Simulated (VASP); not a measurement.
**VS under changes of volume**

One of the cells (14.252 Å³/atom); the others are scaled copies at fixed shape and fractional positions:

```xyz
4
Lattice="3.3621 0.0000 0.0000 -1.6811 2.9117 0.0000 0.0000 0.0000 5.8233" Properties=species:S:1:pos:R:3 pbc="T T T"
V     0.0000    0.0000    2.9117
V     0.0000    0.0000    0.0000
S     1.6811    0.9706    4.3675
S     0.0000    1.9411    1.4558
```

- Program: VASP 6.6.1
- Functional: PBE
- Potentials or basis: VASP PAW PBE potentials, release 64 (V_sv, S)
- Cutoff: 520 eV
- k mesh: 9 × 9 × 5
- Occupations: fermi-dirac, width 0.05 eV
- Spin: collinear spin, ferromagnetic start
- Starting moments: [2.0, 2.0, 0.0, 0.0] μB

```tsv
volume (Å³/atom)	energy over the lowest point (meV/atom)	pressure (GPa)
13.134	9.90	6.6
13.413	1.82	2.8
13.693	0.00	-0.6
14.252	12.49	-6.3
14.531	?	?
14.811	42.82	-10.9
```

Problem. What does the run at 14.531 Å³/atom give?

Solution. Energy over the lowest point 25.67 meV/atom; pressure -8.7 GPa.

Worked out: A Birch-Murnaghan fit of order 3 (a polynomial in V^(-2/3)) to the other rows has its minimum at 13.64 Å³/atom with B0 = V·E''(V) = 159 GPa and B' = 4.6 at fixed shape and positions, which overstates the stiffness. It gives 25.65 meV/atom at 14.531 Å³/atom, against the run's 25.67, and -dE/dV = -8.7 GPa, against -8.7.

Energies are extrapolated to zero smearing.

Timing: 6 timed runs behind this (PBE equation of state; inputs of 4 atoms) took 2 to 4.3 min of wall time each (median 2.9 min), on one MPI rank of Intel Xeon Platinum 8488C (Sapphire Rapids). Launch command: `mpirun -np 1 vasp_std > vasp.out`. The hosts were shared with other jobs.
